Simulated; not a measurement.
A plane-wave DFT run (scalar-relativistic PAW potentials unless the input names others): input and command.

```yaml
crystal:
  lattice:
    - [0.0, 3.655917247, 3.655917247]
    - [3.655917247, 0.0, 3.655917247]
    - [3.655917247, 3.655917247, 0.0]
  atoms:
    - { symbol: Na, position: [0.0, 0.0, 0.0] }
    - { symbol: Na, position: [0.25, 0.25, 0.25] }
    - { symbol: In, position: [0.5, 0.5, 0.5] }
    - { symbol: In, position: [0.75, 0.75, 0.75] }
basis:
  ecutwfc: 420
kpoints:
  mp_grid: { grid: [10, 10, 10] }
hamiltonian:
  xc: pbesol
scf:
  occupations: { method: gaussian, width: 0.1 }
  convergence: { dr2_threshold: 1.0e-16 }
  max_iter: 80
output:
  forces: true
  eigenvalues: true
  stress: true
```

```bash
dft run input.yaml --threads 1 --pin off --max-ram 2560MiB --backend cpu --events-out ev --progress --plain --runs-dir out
```

Abridged log:
```
Pseudopotentials: kind: paw
Pseudopotential: Na, paw, valence charge 9, recommended cutoff 420 eV (normal)
Pseudopotential: In, paw, valence charge 13, recommended cutoff 420 eV (normal)
Functional definition: PBEsol
Crystal: 4 atoms, lattice volume = 97.728 Å³
Basis set: ecut = 420 eV, 1917 PW (Γ), exchange–correlation on 72×72×72 points (8 copies of the dense FFT grid, shifted against one another)
Bands: 27, of which v1, the nominal top of the filled ones, is band 22 counted from 1 (21 counted from 0)
Symmetry: 48 space group operations
Space group: Fd-3m (ITA 227), of the structure as read, at distance tolerance 4.6e-5 Å
k-points: 47 of 1000
Initial density: superposition of atomic densities (neutral atoms: chi_scale 0, normalization atom), corrected by the library's trained network
Initial wavefunctions: pseudopotential atomic-orbital guess
Functional: x = pbesol(κ = 0.804, μ = 0.12345679), c = pbesol(β = 0.046)
SCF iter   1: F=—  HF=-14003.190842 eV  |F-HF|=—  |Δ(HF+E_count)|=         —  Δρ=3.52e-3  dr2=6.82e-3  ethr=1.77e-3  ⟨swp⟩=5.9  Hψ=5377  notcnv=0
SCF iter   2: F=—  HF=-14003.186212 eV  |F-HF|=—  |Δ(HF+E_count)|=   4.63e-3  Δρ=1.71e-3  dr2=2.16e-3  ethr=1.55e-5  ⟨swp⟩=2.0  Hψ=2067  notcnv=0
SCF iter   3: F=—  HF=-14003.185770 eV  |F-HF|=—  |Δ(HF+E_count)|=   4.42e-4  Δρ=3.39e-4  dr2=2.16e-4  ethr=4.91e-6  ⟨swp⟩=2.2  Hψ=1939  notcnv=0
SCF iter   4: F=—  HF=-14003.185738 eV  |F-HF|=—  |Δ(HF+E_count)|=   3.25e-5  Δρ=1.81e-4  dr2=8.89e-5  ethr=4.92e-7  ⟨swp⟩=2.0  Hψ=1900  notcnv=0
SCF iter   5: F=—  HF=-14003.185724 eV  |F-HF|=—  |Δ(HF+E_count)|=   1.37e-5  Δρ=5.22e-5  dr2=9.50e-6  ethr=2.02e-7  ⟨swp⟩=2.0  Hψ=1428  notcnv=0
SCF iter   6: F=—  HF=-14003.185725 eV  |F-HF|=—  |Δ(HF+E_count)|=   7.98e-7  Δρ=1.89e-5  dr2=4.36e-7  ethr=2.16e-8  ⟨swp⟩=2.0  Hψ=1433  notcnv=0
SCF iter   7: F=—  HF=-14003.185725 eV  |F-HF|=—  |Δ(HF+E_count)|=   4.66e-8  Δρ=2.32e-6  dr2=4.81e-9  ethr=9.92e-10  ⟨swp⟩=2.1  Hψ=1486  notcnv=0
SCF iter   8: F=—  HF=-14003.185725 eV  |F-HF|=—  |Δ(HF+E_count)|=   3.34e-9  Δρ=5.31e-7  dr2=3.26e-10  ethr=1.09e-11  ⟨swp⟩=2.1  Hψ=2139  notcnv=0
SCF iter   9: F=—  HF=-14003.185725 eV  |F-HF|=—  |Δ(HF+E_count)|=  7.28e-12  Δρ=1.39e-7  dr2=1.01e-11  ethr=7.42e-13 (applied; sched 1.00e-12)  ⟨swp⟩=2.0  Hψ=1905  notcnv=0
SCF iter  10: F=—  HF=-14003.185725 eV  |F-HF|=—  |Δ(HF+E_count)|=    0.00e0  Δρ=1.45e-8  dr2=2.24e-13  ethr=2.29e-14 (applied; sched 1.00e-12)  ⟨swp⟩=2.0  Hψ=1781  notcnv=0  defer=28
SCF iter  11: F=—  HF=-14003.185725 eV  |F-HF|=—  |Δ(HF+E_count)|=  7.28e-12  Δρ=2.22e-9  dr2=4.32e-15  ethr=5.10e-16 (applied; sched 1.00e-12)  ⟨swp⟩=2.9  Hψ=1840  notcnv=0  defer=28
SCF iter  12: F=—  HF=-14003.185725 eV  |F-HF|=—  |Δ(HF+E_count)|=  1.09e-11  Δρ=6.95e-10  dr2=3.12e-16  ethr=9.82e-18 (applied; sched 1.00e-12)  ⟨swp⟩=2.0  Hψ=2262  notcnv=0  defer=28
SCF iter  13: F=-14003.185725 eV  HF=-14003.185725 eV  |F-HF|=0.00e0  |Δ(HF+E_count)|=  3.64e-12  Δρ=2.55e-10  dr2=4.04e-17  ethr=1.00e-12  ⟨swp⟩=4.2  Hψ=3074  notcnv=0
SCF 1 converged in 13 iterations: F = -14003.185725 eV  dr2 = 4.04e-17
SCF converged after 13 iterations
Free energy (F): -14003.185725 eV
Harris-Foulkes:  -14003.185725 eV  (|F-HF|=0.00e0)
Internal energy: -14003.180952 eV  (E = F + TS)
E sigma→0 (E₀):  -14003.183339 eV
Entropy (-TS):   -0.004773 eV (-1.193 meV/atom)
Fermi energy:    7.457293 eV
--- Forces (eV/Å), atoms counted from 1 ---
  atom   1  Na     0.00000000     0.00000000     0.00000000
  atom   2  Na     0.00000000     0.00000000     0.00000000
  atom   3  In     0.00000000     0.00000000     0.00000000
  atom   4  In     0.00000000     0.00000000     0.00000000
--- Stress (GPa, compression-positive) ---
        0.003319       0.000000       0.000000
        0.000000       0.003319       0.000000
        0.000000       0.000000       0.003319
  P = ⅓ Tr σ = 0.0033 GPa (0.033 kbar)
```

One setting here is needlessly strict: a threshold far tighter than needed (scf.convergence.dr2_threshold: not typed → 1e-16). It leaves the result as it was and can only cost iterations: the run converged in 13 SCF iterations with an energy at zero smearing within 0.01 meV/atom of the reference's, pressure 0.00 GPa, largest force 0.000 eV/Å, no gap on the mesh. A reference run on usual settings, whose relaxation ended at this geometry, converged, and the end of its own relaxation has pressure 0.00 GPa, largest force 0.000 eV/Å, no gap on the mesh.

The run took 10 s on 1 thread of Intel(R) Xeon(R) Platinum 8488C (Sapphire Rapids), on a shared host, peak memory 0.48 GiB.